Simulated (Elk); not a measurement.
Files that Elk wrote for TaP, in atomic units. All numbers below come from DFT, PBE, all-electron APW+lo, Dirac cores, scalar-relativistic bands in Elk 11.2.3 with local patches.

```
CELL_PARAMETERS angstrom
-1.66250 1.66250 5.70070
1.66250 -1.66250 5.70070
1.66250 1.66250 -5.70070
ATOMIC_POSITIONS crystal
Ta 0.49958 0.99958 0.50000
Ta 0.74958 0.74958 0.00000
P 0.91642 0.41642 0.50000
P 0.16642 0.16642 0.00000
```

Structure from Materials Project entry mp-1067587 (possibly hypothetical), not relaxed further.

Sampling and basis: a Γ-centred 12×12×12 k mesh, Fermi–Dirac smearing of 0.0816 eV, R·Kmax = 8 on the mean sphere radius, lmax = 10, no spin polarisation; Elk's stock basis has no local orbital for empty d or f shells, so empty levels can lie too high; no run of a second program bears this one out, and levels, gaps and moments can depend on Elk's basis and start.

LINENGY.OUT

```
Species : 1 (Ta), atom : 1
 APW functions :
  l = 0, energy derivative = 0 :   0.1500000000    
  l = 1, energy derivative = 0 :   0.1500000000    
  l = 2, energy derivative = 0 :   0.1500000000    
  l = 3, energy derivative = 0 :   0.1500000000    
  l = 4, energy derivative = 0 :   0.1500000000    
  l = 5, energy derivative = 0 :   0.1500000000    
  l = 6, energy derivative = 0 :   0.1500000000    
  l = 7, energy derivative = 0 :   0.1500000000    
  l = 8, energy derivative = 0 :   0.1500000000    
  l = 9, energy derivative = 0 :   0.1500000000    
  l = 10, energy derivative = 0 :   0.1500000000    
 local-orbital functions :
  l.o. = 1, l = 0, energy derivative = 0 :   0.1500000000    
  l.o. = 1, l = 0, energy derivative = 1 :   0.1500000000    
  l.o. = 2, l = 1, energy derivative = 0 :   0.1500000000    
  l.o. = 2, l = 1, energy derivative = 1 :   0.1500000000    
  l.o. = 3, l = 2, energy derivative = 0 :   0.1500000000    
  l.o. = 3, l = 2, energy derivative = 1 :   0.1500000000    
  l.o. = 4, l = 3, energy derivative = 0 :   0.1500000000    
  l.o. = 4, l = 3, energy derivative = 1 :   0.1500000000    
  l.o. = 5, l = 3, energy derivative = 0 :   0.1500000000    
  l.o. = 5, l = 3, energy derivative = 0 :  -0.2811000226    
  l.o. = 6, l = 0, energy derivative = 0 :   0.1500000000    
  l.o. = 6, l = 0, energy derivative = 0 :   -2.050856581    
  l.o. = 7, l = 1, energy derivative = 0 :   0.1500000000    
  l.o. = 7, l = 1, energy derivative = 0 :  -0.8119780300    
  l.o. = 8, l = 3, energy derivative = 0 :   0.1500000000    
  l.o. = 8, l = 3, energy derivative = 1 :   0.1500000000    
  l.o. = 8, l = 3, energy derivative = 2 :   0.1500000000    
Species : 1 (Ta), atom : 2
 APW functions :
  l = 0, energy derivative = 0 :   0.1500000000    
  l = 1, energy derivative = 0 :   0.1500000000    
  l = 2, energy derivative = 0 :   0.1500000000    
  l = 3, energy derivative = 0 :   0.1500000000    
  l = 4, energy derivative = 0 :   0.1500000000    
  l = 5, energy derivative = 0 :   0.1500000000    
  l = 6, energy derivative = 0 :   0.1500000000    
  l = 7, energy derivative = 0 :   0.1500000000    
  l = 8, energy derivative = 0 :   0.1500000000    
  l = 9, energy derivative = 0 :   0.1500000000    
  l = 10, energy derivative = 0 :   0.1500000000    
 local-orbital functions :
  l.o. = 1, l = 0, energy derivative = 0 :   0.1500000000    
  l.o. = 1, l = 0, energy derivative = 1 :   0.1500000000    
  l.o. = 2, l = 1, energy derivative = 0 :   0.1500000000    
  l.o. = 2, l = 1, energy derivative = 1 :   0.1500000000    
  l.o. = 3, l = 2, energy derivative = 0 :   0.1500000000    
  l.o. = 3, l = 2, energy derivative = 1 :   0.1500000000    
  l.o. = 4, l = 3, energy derivative = 0 :   0.1500000000    
  l.o. = 4, l = 3, energy derivative = 1 :   0.1500000000    
  l.o. = 5, l = 3, energy derivative = 0 :   0.1500000000    
  l.o. = 5, l = 3, energy derivative = 0 :  -0.2811000226    
  l.o. = 6, l = 0, energy derivative = 0 :   0.1500000000    
  l.o. = 6, l = 0, energy derivative = 0 :   -2.050856581    
  l.o. = 7, l = 1, energy derivative = 0 :   0.1500000000    
  l.o. = 7, l = 1, energy derivative = 0 :  -0.8119780300    
  l.o. = 8, l = 3, energy derivative = 0 :   0.1500000000    
  l.o. = 8, l = 3, energy derivative = 1 :   0.1500000000    
  l.o. = 8, l = 3, energy derivative = 2 :   0.1500000000    
Species : 2 (P), atom : 1
 APW functions :
  l = 0, energy derivative = 0 :   0.1500000000    
  l = 1, energy derivative = 0 :   0.1500000000    
  l = 2, energy derivative = 0 :   0.1500000000    
  l = 3, energy derivative = 0 :   0.1500000000    
  l = 4, energy derivative = 0 :   0.1500000000    
  l = 5, energy derivative = 0 :   0.1500000000    
  l = 6, energy derivative = 0 :   0.1500000000    
  l = 7, energy derivative = 0 :   0.1500000000    
  l = 8, energy derivative = 0 :   0.1500000000    
  l = 9, energy derivative = 0 :   0.1500000000    
  l = 10, energy derivative = 0 :   0.1500000000    
 local-orbital functions :
  l.o. = 1, l = 0, energy derivative = 0 :   0.1500000000    
  l.o. = 1, l = 0, energy derivative = 1 :   0.1500000000    
  l.o. = 2, l = 1, energy derivative = 0 :   0.1500000000    
  l.o. = 2, l = 1, energy derivative = 1 :   0.1500000000    
  l.o. = 3, l = 0, energy derivative = 0 :   0.1500000000    
  l.o. = 3, l = 0, energy derivative = 0 :   0.6529692917    
Species : 2 (P), atom : 2
 APW functions :
  l = 0, energy derivative = 0 :   0.1500000000    
  l = 1, energy derivative = 0 :   0.1500000000    
  l = 2, energy derivative = 0 :   0.1500000000    
  l = 3, energy derivative = 0 :   0.1500000000    
  l = 4, energy derivative = 0 :   0.1500000000    
  l = 5, energy derivative = 0 :   0.1500000000    
  l = 6, energy derivative = 0 :   0.1500000000    
  l = 7, energy derivative = 0 :   0.1500000000    
  l = 8, energy derivative = 0 :   0.1500000000    
  l = 9, energy derivative = 0 :   0.1500000000    
  l = 10, energy derivative = 0 :   0.1500000000    
 local-orbital functions :
  l.o. = 1, l = 0, energy derivative = 0 :   0.1500000000    
  l.o. = 1, l = 0, energy derivative = 1 :   0.1500000000    
  l.o. = 2, l = 1, energy derivative = 0 :   0.1500000000    
  l.o. = 2, l = 1, energy derivative = 1 :   0.1500000000    
  l.o. = 3, l = 0, energy derivative = 0 :   0.1500000000    
  l.o. = 3, l = 0, energy derivative = 0 :   0.6529692917
```

EFG.OUT

```
(electric field gradient tensor is in Cartesian coordinates)
Species :    1 (Ta), atom :    1
 EFG tensor :
  0.3129553637     -0.1529064768E-15  0.1587186508E-15
 -0.1529064768E-15 -0.9426863362E-01 -0.1427497693E-17
  0.1587186508E-15 -0.1427497693E-17 -0.2186867301    
 trace :  -0.1942890293E-15
 eigenvalues :
 -0.2186867301     -0.9426863362E-01  0.3129553637    
Species :    1 (Ta), atom :    2
 EFG tensor :
 -0.9426863362E-01  0.6467720839E-16 -0.1844337421E-16
  0.6467720839E-16  0.3129553637      0.9026418634E-16
 -0.1844337421E-16  0.9026418634E-16 -0.2186867301    
 trace :  -0.8326672685E-16
 eigenvalues :
 -0.2186867301     -0.9426863362E-01  0.3129553637    
Species :    2 (P), atom :    1
 EFG tensor :
  0.6087667190E-01 -0.2832695912E-15  0.9754105212E-16
 -0.2832695912E-15  0.3262039700E-01 -0.1774458558E-15
  0.9754105212E-16 -0.1774458558E-15 -0.9349706890E-01
 trace :  -0.9714451465E-15
 eigenvalues :
 -0.9349706890E-01  0.3262039700E-01  0.6087667190E-01
Species :    2 (P), atom :    2
 EFG tensor :
  0.3262039700E-01 -0.1486337366E-15 -0.1542230538E-15
 -0.1486337366E-15  0.6087667190E-01 -0.1238433329E-15
 -0.1542230538E-15 -0.1238433329E-15 -0.9349706890E-01
 trace :   0.1096345237E-14
 eigenvalues :
 -0.9349706890E-01  0.3262039700E-01  0.6087667190E-01
```

EVALCORE.OUT

```
Species :    1 (Ta), atom :    1
 n =  1, l =  0, k =  1 :   -2471.890214    
 n =  2, l =  0, k =  1 :   -423.9037533    
 n =  2, l =  1, k =  1 :   -405.0501177    
 n =  2, l =  1, k =  2 :   -358.3653202    
 n =  3, l =  0, k =  1 :   -96.62746034    
 n =  3, l =  1, k =  1 :   -88.25911874    
 n =  3, l =  1, k =  2 :   -78.20789795    
 n =  3, l =  2, k =  2 :   -64.10007419    
 n =  3, l =  2, k =  3 :   -61.91103921    
 n =  4, l =  0, k =  1 :   -19.20470856    
 n =  4, l =  1, k =  1 :   -15.75610598    
 n =  4, l =  1, k =  2 :   -13.44183787    
 n =  4, l =  2, k =  2 :   -7.780833347    
 n =  4, l =  2, k =  3 :   -7.355696465    
Species :    1 (Ta), atom :    2
 n =  1, l =  0, k =  1 :   -2471.890214    
 n =  2, l =  0, k =  1 :   -423.9037533    
 n =  2, l =  1, k =  1 :   -405.0501177    
 n =  2, l =  1, k =  2 :   -358.3653202    
 n =  3, l =  0, k =  1 :   -96.62746034    
 n =  3, l =  1, k =  1 :   -88.25911874    
 n =  3, l =  1, k =  2 :   -78.20789795    
 n =  3, l =  2, k =  2 :   -64.10007419    
 n =  3, l =  2, k =  3 :   -61.91103921    
 n =  4, l =  0, k =  1 :   -19.20470856    
 n =  4, l =  1, k =  1 :   -15.75610598    
 n =  4, l =  1, k =  2 :   -13.44183787    
 n =  4, l =  2, k =  2 :   -7.780833347    
 n =  4, l =  2, k =  3 :   -7.355696465    
Species :    2 (P), atom :    1
 n =  1, l =  0, k =  1 :   -75.92190199    
 n =  2, l =  0, k =  1 :   -5.738803631    
 n =  2, l =  1, k =  1 :   -3.941254453    
 n =  2, l =  1, k =  2 :   -3.907607731    
Species :    2 (P), atom :    2
 n =  1, l =  0, k =  1 :   -75.92190199    
 n =  2, l =  0, k =  1 :   -5.738803631    
 n =  2, l =  1, k =  1 :   -3.941254453    
 n =  2, l =  1, k =  2 :   -3.907607731
```

Task: Convert the first atom's largest eigenvalue in EFG.OUT to Vzz in SI units.

Result: Elk prints second derivatives of an electron's potential energy, so Vzz = −(0.3130) × 9.7174×10²¹ V/m² = -3.04×10²¹ V/m².

Task: The reference level, the Fermi level, lies at 0.44950 Ha. How far below it, in eV, is the 1s level of the first atom?

Result: 67275.8 eV.

The Elk run behind this (4 atoms in its input) took 34 min of wall time on one thread (processor not recorded).
